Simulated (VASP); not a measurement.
# InTe (Pm-3m) in VASP: notebook, part 2 of 2

VASP 6.6.1. The steps go on from the part before.

### Step 3. Electric field gradients, PBE (volume scaled by 1.06, PAW files)

Contents of INCAR:

```
SYSTEM = InTe
PREC     = Accurate       ! precision mode
ENCUT    = 520            ! plane-wave cutoff, eV
EDIFF    = 1E-8           ! SCF threshold, eV
ISMEAR   = -1             ! smearing method
SIGMA    = 0.03           ! smearing width, eV
LREAL    = .FALSE.        ! projectors in reciprocal space
LASPH    = .TRUE.         ! aspherical terms in the spheres
NELM     = 60             ! most SCF steps
ALGO     = Normal         ! electronic algorithm
ISIF     = 2              ! what is computed and relaxed
LWAVE    = .FALSE.        ! write WAVECAR
LCHARG   = .FALSE.        ! write CHGCAR
GGA      = PE             ! functional
LEFG     = .TRUE.       
NBANDS   = 16             ! bands
```

Contents of KPOINTS:

```
Automatic mesh
0
G
  10 10 10
  0 0 0
```

Contents of POSCAR:

```
InTe
1.0
    3.6808022889      0.0000000000      0.0000000000
    0.0000000000      3.6808022889      0.0000000000
    0.0000000000      0.0000000000      3.6808022889
In Te
1 1
Direct
    0.0000000000      0.0000000000      0.0000000000
    0.5000000000      0.5000000000      0.5000000000
```

Potentials or basis: VASP PAW PBE potentials, release 64 (In_d, Te).

Started as:

```
> cat potpaw_PBE.64/In_d/POTCAR potpaw_PBE.64/Te/POTCAR > POTCAR
> mpirun -np 1 vasp_std > vasp.out
```

OUTCAR:

```text
SYSTEM = InTe
   PREC = Accurate
   ENCUT = 520
   EDIFF = 1E-8
   ISMEAR = -1
   LREAL = .FALSE.
   LASPH = .TRUE.
   NELM = 60
   ISIF = 2
   GGA = PE

 ion  position               nearest neighbor table
   1  0.000  0.000  0.000-   2 3.19   2 3.19   2 3.19   2 3.19   2 3.19   2 3.19   2 3.19   2 3.19

   2  0.500  0.500  0.500-   1 3.19   1 3.19   1 3.19   1 3.19   1 3.19   1 3.19   1 3.19   1 3.19

  LATTYP: Found a simple cubic cell.
 ALAT       =     3.6808022889

  Lattice vectors:

 A1 = (   3.6808022889,   0.0000000000,   0.0000000000)
 A2 = (   0.0000000000,   3.6808022889,   0.0000000000)
 A3 = (   0.0000000000,   0.0000000000,   3.6808022889)

Analysis of symmetry for initial positions (statically):
=====================================================================
 Subroutine PRICEL returns:
 Original cell was already a primitive cell.

 Routine SETGRP: Setting up the symmetry group for a
 simple cubic supercell.

 Subroutine GETGRP returns: Found 48 space group operations
 (whereof 48 operations were pure point group operations)
 out of a pool of 48 trial point group operations.

The static configuration has the point symmetry O_h .

Analysis of symmetry for dynamics (positions and initial velocities):
=====================================================================
 Subroutine PRICEL returns:
 Original cell was already a primitive cell.

 Routine SETGRP: Setting up the symmetry group for a
 simple cubic supercell.

 Subroutine GETGRP returns: Found 48 space group operations
 (whereof 48 operations were pure point group operations)
 out of a pool of 48 trial point group operations.

The dynamic configuration has the point symmetry O_h .

 Subroutine INISYM returns: Found 48 space group operations
 (whereof 48 operations are pure point group operations),
 and found     1 'primitive' translations

----------------------------------------------------------------------------------------

                                     Primitive cell

  volume of cell :      49.8686

  direct lattice vectors                    reciprocal lattice vectors
     3.680802289  0.000000000  0.000000000     0.271679901  0.000000000  0.000000000
     0.000000000  3.680802289  0.000000000     0.000000000  0.271679901  0.000000000
     0.000000000  0.000000000  3.680802289     0.000000000  0.000000000  0.271679901

  length of vectors
     3.680802289  3.680802289  3.680802289     0.271679901  0.271679901  0.271679901

  position of ions in fractional coordinates (direct lattice)
     0.000000000  0.000000000  0.000000000
     0.500000000  0.500000000  0.500000000

  ion indices of the primitive-cell ions
   primitive index   ion index
                 1           1
                 2           2

----------------------------------------------------------------------------------------

 KPOINTS: Automatic mesh

Automatic generation of k-mesh.
 Grid dimensions read from file:
 generate k-points for:   10   10   10

 Generating k-lattice:

[... 70 lines left out ...]
   TEBEG  =    0.0;   TEEND  =   0.0 temperature during run
   PSTRESS=    0.0 pullay stress
   NELECT =      19.0000    total number of electrons
   NUPDOWN=      -1.0000    fix difference up-down
   EMIN   =  10.00;   EMAX   =-10.00  energy-range for DOS
   EFERMI =   0.00;   METHOD = LEGACY
   ISMEAR =    -1;   SIGMA  =   0.03  broadening in eV -4-tet -1-fermi 0-gaus
   EFERMI_NEDOS =   21; number of points for ismear=-14 and -15
   IALGO  =     38    algorithm
   IMIX   =      4    mixing-type and parameters
     AMIX     =   0.40;   BMIX     =  1.00
     AMIX_MAG =   1.60;   BMIX_MAG =  1.00
  volume/ion in A,a.u.               =      24.93       168.27
  Fermi-wavevector in a.u.,A,eV,Ry     =   1.186816  2.242758 19.164257  1.408533
  Thomas-Fermi vector in A             =   2.322981
   LORBIT       =      0    0 simple, 1 ext, 2 COOP (PROOUT), +10 PAW based schemes
   GGA     = PE    functional components
   LHFCALC =     F    Hartree Fock is set to
   AEXX    =    0.0000 exact exchange contribution
   IVDW    =     0    specifies the selected vdW correction
   LEPSILON=     F    determine dielectric tensor
   LRPA    =     F    only Hartree local field effects (RPA)
 non-spin polarized calculation
  energy-cutoff  :      520.00
  volume of cell :       49.87
 maximum number of plane-waves:      1376
 NGX is ok and might be reduce to    28
   NGX = 13   NGY = 13   NGZ = 13

 number of electron      19.0000013 magnetization

 Free energy of the ion-electron system (eV)
  ---------------------------------------------------
  ext. energy  EPLUGINS =         0.00000000
  ---------------------------------------------------
  free energy    TOTEN  =        -5.65960682 eV

  energy without entropy =       -5.65613984  energy(sigma->0) =       -5.65787333

 E-fermi :   8.7348     XC(G=0): -10.5544

 val. band max:        8.7187924385   @ k =   0.5000   0.5000   0.4000
 cond. band min:       8.7622452843   @ k =   0.4000   0.2000   0.0000
 fundamental gap:      0.0434528458
 Fermi energy:         8.7348132207

 k-point     1 :       0.0000    0.0000    0.0000
  band No.  band energies     occupation
      1      -5.8511      2.00000
      2      -5.8511      2.00000
      3      -5.6999      2.00000
      4      -5.6999      2.00000
      5      -5.6999      2.00000
      6      -4.3981      2.00000
[... 433 lines left out ...]
      3      -5.7578      2.00000
      4      -5.7484      2.00000
      5      -5.7081      2.00000
      6      -3.4497      2.00000
[... 8 lines left out ...]
     15      17.7848      0.00000
     16      18.7154      0.00000

 [... further k-points ...]

------------------------ aborting loop because EDIFF is reached ----------------------------------------

  FORCE on cell =-STRESS in cart. coord.  units (eV):
  Direction    XX          YY          ZZ          XY          YZ          ZX
  --------------------------------------------------------------------------------------
  -------------------------------------------------------------------------------------
  Total        2.7537305      2.7537305      2.7537305      0.0000000      0.0000000      0.0000000
  in kB       88.4717363     88.4717363     88.4717363      0.0000000      0.0000000      0.0000000
  external PRESSURE =      88.4717363 kB  Pullay stress =       0.0000000 kB

 VOLUME and BASIS-vectors are now :
 -----------------------------------------------------------------------------
  energy-cutoff  :      520.00
  volume of cell :       49.87
      direct lattice vectors                 reciprocal lattice vectors
     3.680802289  0.000000000  0.000000000     0.271679901  0.000000000  0.000000000
     0.000000000  3.680802289  0.000000000     0.000000000  0.271679901  0.000000000
     0.000000000  0.000000000  3.680802289     0.000000000  0.000000000  0.271679901

 POSITION                                       TOTAL-FORCE (eV/Angst)
 -----------------------------------------------------------------------------------
      0.00000      0.00000      0.00000         0.000000      0.000000      0.000000
      1.84040      1.84040      1.84040         0.000000      0.000000      0.000000
 -----------------------------------------------------------------------------------
    total drift:                               -0.000000      0.000000     -0.000000

  FREE ENERGIE OF THE ION-ELECTRON SYSTEM (eV)
  ---------------------------------------------------
  free  energy   TOTEN  =        -5.6596068209 eV

  energy  without entropy=       -5.6561398392  energy(sigma->0) =       -5.65787333

 Electric field gradients (V/A^2)
---------------------------------------------------------------------
 ion       V_xx      V_yy      V_zz      V_xy      V_xz      V_yz
---------------------------------------------------------------------
   1      -0.000    -0.000    -0.000     0.000    -0.000    -0.000
   2       0.000     0.000    -0.000     0.000    -0.000     0.000
---------------------------------------------------------------------

 Electric field gradients after diagonalization (V/A^2)
 (convention: |V_zz| > |V_xx| > |V_yy|)
----------------------------------------------------------------------
 ion       V_xx      V_yy      V_zz     asymmetry (V_yy - V_xx)/ V_zz
----------------------------------------------------------------------
   1      -0.000    -0.000    -0.000      -0.082
   2      -0.000     0.000     0.000       1.215
----------------------------------------------------------------------

           NMR quadrupolar parameters

 Cq : quadrupolar parameter    Cq=e*Q*V_zz/h
 eta: asymmetry parameters     (V_yy - V_xx)/ V_zz
 Q  : nuclear electric quadrupole moment in mb (millibarn)
----------------------------------------------------------------------
 ion       Cq(MHz)       eta       Q (mb)
----------------------------------------------------------------------
   1      -0.000      -0.082       1.000
   2       0.000       1.215       1.000
----------------------------------------------------------------------
```

Run time: 26 s. Hardware: 1 thread of Intel Xeon Platinum 8488C (Sapphire Rapids), shared host; peak memory 0.18 GiB.

Results:

```
Free energy            : -5.6596 eV
Pressure               : 8.8 GPa
Band gap on the k mesh : none (metal or under the smearing width)
```

Electric field gradients, principal values (V/Å²):
```
atom    Vxx    Vyy    Vzz
1 In  0.000  0.000  0.000
2 Te  0.000  0.000  0.000
```

Spin-orbit coupling is left out, which matters for the levels of Te.
